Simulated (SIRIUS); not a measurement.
# TiRu (Pm-3m) in SIRIUS: convergence with k mesh

Aim: find how far k mesh must go before the results for TiRu settle, at PBEsol. This setting moves, with any that are tied to it; all else stays.

All numbers are computed with SIRIUS 7.10.0; they aren't measurements. Logs are shortened: lines on timing, memory, paths and dates and some standing lists are left out, and cuts for length are marked. The log counts tension as positive stress, the text compression.

**1. Starting point**

The structure is cubic, space group Pm-3m (No. 221). The conventional cell has a = 3.067 Å, b = 3.067 Å, c = 3.067 Å, α = 90.00°, β = 90.00°, γ = 90.00°. Ru (site symmetry m-3m) is surrounded by 8 Ti at 2.66 Å. Ti (site symmetry m-3m) has 8 Ru at 2.66 Å as nearest neighbours.

**2. With k mesh 2 × 2 × 2**

sirius.json reads:

```json
{
  "control": {
    "processing_unit": "cpu",
    "verbosity": 2,
    "num_bands_to_print": 22,
    "print_forces": true,
    "print_stress": true
  },
  "parameters": {
    "electronic_structure_method": "pseudopotential",
    "xc_functionals": ["XC_GGA_X_PBE_SOL", "XC_GGA_C_PBE_SOL"],
    "gk_cutoff": 9.2,
    "pw_cutoff": 18.4,
    "ngridk": [2, 2, 2],
    "shiftk": [0, 0, 0],
    "smearing": "methfessel_paxton",
    "smearing_width": 0.0018374661,
    "num_bands": 22,
    "num_mag_dims": 0,
    "num_dft_iter": 100,
    "energy_tol": 1e-08,
    "density_tol": 1e-06
  },
  "iterative_solver": {
    "type": "davidson",
    "min_tolerance": 1e-10
  },
  "mixer": {
    "type": "anderson",
    "beta": 0.7,
    "max_history": 8
  },
  "settings": {
    "tol_ne": 1e-10
  },
  "unit_cell": {
    "lattice_vectors": [
      [5.795790024227, 0.0, 0.0],
      [0.0, 5.795790024227, 0.0],
      [0.0, 0.0, 5.795790024227]
    ],
    "atom_coordinate_units": "lattice",
    "atom_types": ["Ru", "Ti"],
    "atom_files": {
      "Ti": "Ti.json",
      "Ru": "Ru.json"
    },
    "atoms": {
      "Ru": [
        [0.0, 0.0, 0.0]
      ],
      "Ti": [
        [0.5, 0.5, 0.5]
      ]
    }
  }
}
```

Potentials or basis: PseudoDojo 0.4.1 PBEsol standard (scalar relativistic).

Started as:

```
$ upf_to_json Ti.upf
$ upf_to_json Ru.upf
$ OMP_NUM_THREADS=1 sirius.scf --input=sirius.json --output=out.json --task=0
```

What it wrote:

```text
[info] SIRIUS version : 7.10.0
[info] number of MPI ranks           : 1
[info] MPI grid                      : 1 1
[info] maximum number of OMP threads : 1
[fft] FFT context for density and potential
[fft] =====================================
[fft]   comm size                             : 1
[fft]   plane wave cutoff                     : 18.4
[fft]   grid size                             : 36 36 36   total : 46656
[fft]   grid limits                           : -17 18   -17 18   -17 18
[fft]   number of G-vectors within the cutoff : 10189
[fft]   local number of G-vectors             : 10189
[fft]   number of G-shells                    : 572
[fft] FFT context for coarse grid
[fft] =====================================
[fft]   comm size                             : 1
[fft]   plane wave cutoff                     : 18.4
[fft]   grid size                             : 36 36 36   total : 46656
[fft]   grid limits                           : -17 18   -17 18   -17 18
[fft]   number of G-vectors within the cutoff : 10189
[fft]   local number of G-vectors             : 10189
[fft]   number of G-shells                    : 572
[unit cell] lattice vectors
[unit cell]   a1 :       5.7957900242      0.0000000000      0.0000000000
[unit cell]   a2 :       0.0000000000      5.7957900242      0.0000000000
[unit cell]   a3 :       0.0000000000      0.0000000000      5.7957900242
[unit cell] reciprocal lattice vectors
[unit cell]   b1 :       1.0840947103      0.0000000000      0.0000000000
[unit cell]   b2 :       0.0000000000      1.0840947103      0.0000000000
[unit cell]   b3 :       0.0000000000      0.0000000000      1.0840947103
[unit cell] unit cell volume :       194.68743757 [a.u.^3]
[unit cell] 1/sqrt(omega)    :         0.07166895
[unit cell] MT volume        :         0.00000000 ( 0.00%)
[unit cell] IT volume        :       194.68743757 (100.00%)
[unit cell] number of atom types : 2
[... 505 lines left out ...]
[find] smearing (-TS)                 :      -0.12004237
[find] SCF correction                 :      -0.00000269
[find] Total energy                   :    -160.30130453 (Ha),    -320.60260905 (Ry)
[find] Free energy (E-TS)             :    -160.42134689 (Ha),    -320.84269379 (Ry)
[find] band gap (eV)                  :       0.00000000
[find] Efermi                         :       0.74552878
[ground_state] === stress tensor components [kbar] ===
[ground_state] === stress_kin ===
[ground_state] -57048.193762    0.000000    0.000000
[ground_state]     0.000000-57048.193762   -0.000000
[ground_state]     0.000000   -0.000000-57048.193762
[ground_state] === stress_har ===
[ground_state] -13538.712628    0.000000    0.000000
[ground_state]     0.000000-13538.712628    0.000000
[ground_state]     0.000000    0.000000-13538.712628
[ground_state] === stress_ewald ===
[ground_state] 62701.899938    0.000000    0.000000
[ground_state]     0.00000062701.899938   -0.000000
[ground_state]     0.000000   -0.00000062701.899938
[ground_state] === stress_vloc ===
[ground_state] 14978.309264    0.000000    0.000000
[ground_state]     0.00000014978.309264    0.000000
[ground_state]     0.000000    0.00000014978.309264
[ground_state] === stress_xc ===
[ground_state] -2700.468150    0.000000   -0.000000
[ground_state]     0.000000-2700.468150    0.000000
[ground_state]    -0.000000    0.000000-2700.468150
[ground_state] === stress_core ===
[ground_state] 13196.757486    0.000000    0.000000
[ground_state]     0.00000013196.757486    0.000000
[ground_state]     0.000000    0.00000013196.757486
[ground_state] === stress_nonloc ===
[ground_state] -17592.618606    0.000000    0.000000
[ground_state]     0.000000-17592.618606   -0.000000
[ground_state]     0.000000   -0.000000-17592.618606
[ground_state] === stress_us_nl ===
[ground_state] -17592.618606    0.000000    0.000000
[ground_state]     0.000000-17592.618606   -0.000000
[ground_state]     0.000000   -0.000000-17592.618606
[ground_state] === stress_total ===
[ground_state]    -3.026460    0.000000    0.000000
[ground_state]     0.000000   -3.026460   -0.000000
[ground_state]     0.000000   -0.000000   -3.026460
[ground_state] ==== total Forces in Ha/bohr =====
[ground_state] atom:    0, force:       0.0000000      0.0000000      0.0000000
[ground_state] atom:    1, force:       0.0000000      0.0000000      0.0000000
[ground_state] ==== ultrasoft contribution from Qij =====
[ground_state] atom:    0, force:       0.0000000      0.0000000      0.0000000
[ground_state] atom:    1, force:       0.0000000      0.0000000      0.0000000
[ground_state] ==== non-local contribution from Beta-projector =====
[ground_state] atom:    0, force:       0.0000000      0.0000000      0.0000000
[ground_state] atom:    1, force:       0.0000000      0.0000000      0.0000000
[ground_state] ==== contribution from local potential =====
[ground_state] atom:    0, force:       0.0000000      0.0000000      0.0000000
[ground_state] atom:    1, force:       0.0000000      0.0000000      0.0000000
[ground_state] ==== contribution from core density =====
[ground_state] atom:    0, force:       0.0000000      0.0000000      0.0000000
[ground_state] atom:    1, force:       0.0000000      0.0000000      0.0000000
[ground_state] ==== Ewald forces from ions =====
[ground_state] atom:    0, force:       0.0000000      0.0000000      0.0000000
[ground_state] atom:    1, force:       0.0000000      0.0000000      0.0000000
[~DFT_ground_state] local op. applied: 5238
[~DFT_ground_state] evp. work count: 983.115
[~DFT_ground_state] number of iterative solver steps: 203
```

Run time: 14 s. Hardware: 1 thread of Arm Neoverse V1, shared host; peak memory 0.2 GiB.

What came out:

```yaml
Pressure: 0.3 GPa
Band_gap_on_the_k_mesh: none (metal or under the smearing width)
```

**3. With k mesh 4 × 4 × 4**

sirius.json: that of step 2 with these lines changed.

```diff
@@ -13,3 +13,3 @@
     "pw_cutoff": 18.4,
-    "ngridk": [2, 2, 2],
+    "ngridk": [4, 4, 4],
     "shiftk": [0, 0, 0],
```

Potentials or basis: PseudoDojo 0.4.1 PBEsol standard (scalar relativistic).

Started as:

```
$ upf_to_json Ti.upf
$ upf_to_json Ru.upf
$ OMP_NUM_THREADS=1 sirius.scf --input=sirius.json --output=out.json --task=0
```

It took 20 s on 1 thread of Arm Neoverse V1, shared host; peak memory 0.23 GiB.

Results:

```
Pressure               : -4.0 GPa
Band gap on the k mesh : none (metal or under the smearing width)
```

**4. With k mesh 5 × 5 × 5**

sirius.json: that of step 3 with these lines changed.

```diff
@@ -13,3 +13,3 @@
     "pw_cutoff": 18.4,
-    "ngridk": [4, 4, 4],
+    "ngridk": [5, 5, 5],
     "shiftk": [0, 0, 0],
```

Started as:

```
$ upf_to_json Ti.upf
$ upf_to_json Ru.upf
$ OMP_NUM_THREADS=1 sirius.scf --input=sirius.json --output=out.json --task=0
```

Wall time 19 s (1 thread of Arm Neoverse V1, shared host); peak memory 0.24 GiB.

Results:

```
Pressure               : -4.4 GPa
Band gap on the k mesh : none (metal or under the smearing width)
```

**5. With k mesh 6 × 6 × 6**

sirius.json: that of step 4 with these lines changed.

```diff
@@ -13,3 +13,3 @@
     "pw_cutoff": 18.4,
-    "ngridk": [5, 5, 5],
+    "ngridk": [6, 6, 6],
     "shiftk": [0, 0, 0],
```

Started as:

```
$ upf_to_json Ti.upf
$ upf_to_json Ru.upf
$ OMP_NUM_THREADS=1 sirius.scf --input=sirius.json --output=out.json --task=0
```

Wall time 34 s (1 thread of Arm Neoverse V1, shared host); peak memory 0.28 GiB.

Results (log left out):

- Pressure: -4.5 GPa
- Band gap on the k mesh: none (metal or under the smearing width)

**6. With k mesh 8 × 8 × 8**

sirius.json: that of step 5 with these lines changed.

```diff
@@ -13,3 +13,3 @@
     "pw_cutoff": 18.4,
-    "ngridk": [6, 6, 6],
+    "ngridk": [8, 8, 8],
     "shiftk": [0, 0, 0],
@@ -37,6 +37,7 @@
     "lattice_vectors": [
-      [5.795790024227, 0.0, 0.0],
-      [0.0, 5.795790024227, 0.0],
-      [0.0, 0.0, 5.795790024227]
+      [1.0, 0.0, 0.0],
+      [0.0, 1.0, 0.0],
+      [0.0, 0.0, 1.0]
     ],
+    "lattice_vectors_scale": 5.7957900242,
     "atom_coordinate_units": "lattice",
```

Potentials or basis: PseudoDojo 0.4.1 PBEsol standard (scalar relativistic).

Started as:

```
$ upf_to_json Ti.upf
$ upf_to_json Ru.upf
$ OMP_NUM_THREADS=1 sirius.scf --input=sirius.json --output=out.json --task=0
```

Run time: 58 s. Hardware: 1 thread of Arm Neoverse V1, shared host; peak memory 0.35 GiB.

The run converged. Its results:

```
Pressure               : -4.3 GPa
Band gap on the k mesh : none (metal or under the smearing width)
```

**7. With k mesh 9 × 9 × 9**

sirius.json: that of step 6 with these lines changed.

```diff
@@ -13,3 +13,3 @@
     "pw_cutoff": 18.4,
-    "ngridk": [8, 8, 8],
+    "ngridk": [9, 9, 9],
     "shiftk": [0, 0, 0],
@@ -37,7 +37,6 @@
     "lattice_vectors": [
-      [1.0, 0.0, 0.0],
-      [0.0, 1.0, 0.0],
-      [0.0, 0.0, 1.0]
+      [5.795790024227, 0.0, 0.0],
+      [0.0, 5.795790024227, 0.0],
+      [0.0, 0.0, 5.795790024227]
     ],
-    "lattice_vectors_scale": 5.7957900242,
     "atom_coordinate_units": "lattice",
```

Started as:

```
$ upf_to_json Ti.upf
$ upf_to_json Ru.upf
$ OMP_NUM_THREADS=1 sirius.scf --input=sirius.json --output=out.json --task=0
```

It took 56 s on 1 thread of Arm Neoverse V1, shared host; peak memory 0.36 GiB.

The run converged. Its results:

| Item | Value |
| --- | --- |
| Pressure | -4.3 GPa |
| Band gap on the k mesh | none (metal or under the smearing width) |

**8. With k mesh 11 × 11 × 11**

sirius.json: that of step 7 with these lines changed.

```diff
@@ -13,3 +13,3 @@
     "pw_cutoff": 18.4,
-    "ngridk": [9, 9, 9],
+    "ngridk": [11, 11, 11],
     "shiftk": [0, 0, 0],
@@ -37,6 +37,7 @@
     "lattice_vectors": [
-      [5.795790024227, 0.0, 0.0],
-      [0.0, 5.795790024227, 0.0],
-      [0.0, 0.0, 5.795790024227]
+      [1.0, 0.0, 0.0],
+      [0.0, 1.0, 0.0],
+      [0.0, 0.0, 1.0]
     ],
+    "lattice_vectors_scale": 5.7957900242,
     "atom_coordinate_units": "lattice",
```

Started as:

```
$ upf_to_json Ti.upf
$ upf_to_json Ru.upf
$ OMP_NUM_THREADS=1 sirius.scf --input=sirius.json --output=out.json --task=0
```

Run time: 84 s. Hardware: 1 thread of Arm Neoverse V1, shared host; peak memory 0.46 GiB.

Results (log left out):

* Pressure: -4.3 GPa
* Band gap on the k mesh: none (metal or under the smearing width)

**9. With k mesh 14 × 14 × 14**

sirius.json: that of step 8 with these lines changed.

```diff
@@ -13,3 +13,3 @@
     "pw_cutoff": 18.4,
-    "ngridk": [11, 11, 11],
+    "ngridk": [14, 14, 14],
     "shiftk": [0, 0, 0],
@@ -37,7 +37,6 @@
     "lattice_vectors": [
-      [1.0, 0.0, 0.0],
-      [0.0, 1.0, 0.0],
-      [0.0, 0.0, 1.0]
+      [5.795790024227, 0.0, 0.0],
+      [0.0, 5.795790024227, 0.0],
+      [0.0, 0.0, 5.795790024227]
     ],
-    "lattice_vectors_scale": 5.7957900242,
     "atom_coordinate_units": "lattice",
```

Potentials or basis: PseudoDojo 0.4.1 PBEsol standard (scalar relativistic).

Started as:

```
$ upf_to_json Ti.upf
$ upf_to_json Ru.upf
$ OMP_NUM_THREADS=1 sirius.scf --input=sirius.json --output=out.json --task=0
```

It took 3.1 min on 1 thread of Arm Neoverse V1, shared host; peak memory 0.74 GiB.

It converged, with:

| Property | Result |
| --- | --- |
| Pressure | -4.5 GPa |
| Band gap on the k mesh | none (metal or under the smearing width) |

**10. Summary**

```tsv
k mesh	pressure (GPa)	SCF cycles	CPU time (s)	peak memory (GiB)
2 × 2 × 2	0.30	29	14	0.2
4 × 4 × 4	-4.03	22	20	0.23
5 × 5 × 5	-4.44	19	19	0.24
6 × 6 × 6	-4.54	19	34	0.28
8 × 8 × 8	-4.33	20	58	0.35
9 × 9 × 9	-4.27	19	56	0.36
11 × 11 × 11	-4.35	18	84	0.46
14 × 14 × 14	-4.46	20	180	0.74
```

Not settled before the last step: the pressure (to 0.1 GPa). Meshes of other sizes hit other points, so gaps and Fermi surfaces needn't settle smoothly. The tightest run that finished is the yardstick and may itself not be fully converged.
